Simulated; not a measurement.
**Trial inputs on Hg**

The reference input for the program (plane-wave DFT with PAW):

```yaml
crystal:
  lattice:
    - [3.3834873764, 0.0, 0.0]
    - [1.6901280766, 2.9436480188, 0.0]
    - [0.0087720579, 1.878230948, 8.6180220157]
  atoms:
    - { symbol: Hg, position: [0.5, 0.0, 0.0] }
basis:
  ecutwfc: 420
kpoints:
  mp_grid: { grid: [6, 6, 2] }
hamiltonian:
  xc: pbe
scf:
  occupations: { method: gaussian, width: 0.1 }
output:
  forces: true
  stress: true
  eigenvalues: true
```

Command:

```bash
dft run input.yaml --threads 1 --pin off --max-ram 1331MiB --backend cpu --events-out ev --progress --plain --runs-dir out
```

The run converges in 6 SCF iterations on 40 irreducible k-points: pressure 0.29 GPa, gap on the sampled k-points 1.24 eV.

Settings here are deliberately varied, not converged. Each trial's input is given as a difference from the reference's; energies are extrapolated to zero smearing where there is one, and pressure is positive in compression. Charged cells sit in a uniform background, and their pressures hang on that convention.

Trial 1:

```diff
-basis:
-  ecutwfc: 420
+basis: {}
 scf:
+  mixing: { beta: 0.088, ndim: 1, globalisation: backtrack, q_tf: 1.5 }
+  initial_density: { chi_scale: 0, normalization: atom }
+  self_checks: high
+  max_iter: 84
```

The run converges in 24 SCF iterations on 40 irreducible k-points: the reference's energy to 0.01 meV per atom, pressure 0.29 GPa, gap on the sampled k-points 1.24 eV.

Trial 2 (the one atom moved, which only shifts the crystal as a whole):

```diff
 crystal:
   atoms:
-    - { symbol: Hg, position: [0.5, 0.0, 0.0] }
+    - { symbol: Hg, position: [1.031, 0.383, 0.976] }
+total_charge: -0.5
 output:
+  dos: { method: smearing }
```

The run converges in 10 SCF iterations on 40 irreducible k-points: pressure -0.88 GPa (with the neutralising background of the charged cell), no gap.

Trial 3:

```diff
 basis:
-  ecutwfc: 420
+  ecutwfc: 430
 scf:
+  lower_state_search: "off"
```

The run converges in 6 SCF iterations on 40 irreducible k-points: energy 0.31 meV per atom below the reference, pressure 0.29 GPa, gap on the sampled k-points 1.24 eV.

Trial 4 (the one atom moved, which only shifts the crystal as a whole):

```diff
 crystal:
   atoms:
-    - { symbol: Hg, position: [0.5, 0.0, 0.0] }
+    - { symbol: Hg, position: [0.716, 0.077, 0.413] }
 kpoints:
-  mp_grid: { grid: [6, 6, 2] }
+  mp_grid: { grid: [4, 4, 1] }
```

The run converges in 6 SCF iterations on 10 irreducible k-points: energy 43.8 meV per atom above the reference, pressure 0.66 GPa, gap on the sampled k-points 1.72 eV.

Trial 5:

```diff
 kpoints:
-  mp_grid: { grid: [6, 6, 2] }
+  mp_grid: { kspacing: 0.5 }
 scf:
-  occupations: { method: gaussian, width: 0.1 }
+  occupations: { method: fermi_dirac, width: "300 K" }
```

The run converges in 6 SCF iterations on 26 irreducible k-points: energy 9.25 meV per atom above the reference, pressure 0.38 GPa, gap on the sampled k-points 1.63 eV.

Trial 6:

```diff
 hamiltonian:
-  xc: pbe
+  xc: pw92
 scf:
-  occupations: { method: gaussian, width: 0.1 }
+  occupations: { method: tetrahedron_uncorrected }
+  mixing: { algorithm: broyden, beta: 0.2 }
+  max_iter: 85
```

The run converges in 8 SCF iterations on 40 irreducible k-points: pressure -0.83 GPa, gap on the sampled k-points 1.22 eV. It warns that the printed bands weren't solved further after the SCF.

Trial 7:

```diff
 basis:
-  ecutwfc: 420
+  ecutrho_ratio: 5
 kpoints:
-  mp_grid: { grid: [6, 6, 2] }
+  mp_grid: { grid: [6, 2, 1] }
 hamiltonian:
-  xc: pbe
+  xc: pw92
+  dispersion: d3bjatm
 scf:
+  n_extra_bands: 2
+  eigensolver: { kind: davidson }
+  max_iter: 83
 output:
+  populations: true
```

The run converges in 6 SCF iterations on 8 irreducible k-points: pressure 0.74 GPa, gap on the sampled k-points 1.66 eV. It warns that the dispersion damping is borrowed from another functional.

Trial 8:

```diff
 basis:
-  ecutwfc: 420
+  ecutwfc: 60
 scf:
+  max_iter: 76
```

The run converges in 8 SCF iterations on 40 irreducible k-points: energy 792 eV per atom above the reference, pressure -27.75 GPa (unreliable at so low a cutoff), gap on the sampled k-points 4.69 eV. It warns that the cutoff lies under the recommended one, 420 eV for these potentials.

Trial 9:

```diff
+magnetization:
+  spin_polarized: true
+  initial_magnetization: 2.0
+  spin_locking: { lock_magnetization: hard }
```

The run converges in 10 SCF iterations on 40 irreducible k-points: energy 4.49 eV per atom above the reference, pressure 0.71 GPa, no gap, cell moment 2.00 μB. It warns that the SCF threshold is loose for the stress.

Trial 10:

```diff
 crystal:
   lattice:
-    - [3.3834873764, 0.0, 0.0]
-    - [1.6901280766, 2.9436480188, 0.0]
-    - [0.0087720579, 1.878230948, 8.6180220157]
+    - [1.6688794842, 0.0, 0.0]
+    - [0.8336428539, 1.4519320573, 0.0]
+    - [0.004326751, 0.9264231685, 4.2507739904]
+  symmetry: { time_reversal: false }
 kpoints:
-  mp_grid: { grid: [6, 6, 2] }
+  mp_grid: { grid: [1, 1, 1] }
 hamiltonian:
+  dispersion: none
 scf:
+  max_iter: 82
```

The program refuses the input:

```text
Error: inconsistent input (crystal.symmetry.time_reversal, crystal.symmetry.detect): time_reversal: false is refused where crystal.symmetry.detect is not typed false — with detection left on, false cannot take time reversal from the run: detection, or the section that takes its place, decides whether it is kept …
```

Next try, with these keys changed back:

```diff
 crystal:
   lattice:
-    - [1.6688794842, 0.0, 0.0]
-    - [0.8336428539, 1.4519320573, 0.0]
-    - [0.004326751, 0.9264231685, 4.2507739904]
+    - [3.3834873764, 0.0, 0.0]
+    - [1.6901280766, 2.9436480188, 0.0]
+    - [0.0087720579, 1.878230948, 8.6180220157]
```

The message stays the same; the change is kept.

Next try, with these keys changed back:

```diff
 crystal:
-  symmetry: { time_reversal: false }
```

The run converges in 6 SCF iterations on 1 irreducible k-point: pressure -10.70 GPa, gap on the sampled k-points 6.10 eV.

Timing: 11 of the runs behind this took 1.1 to 12 s of wall time each (median 4.4 s), on one thread (processor not recorded). The program was a development build.
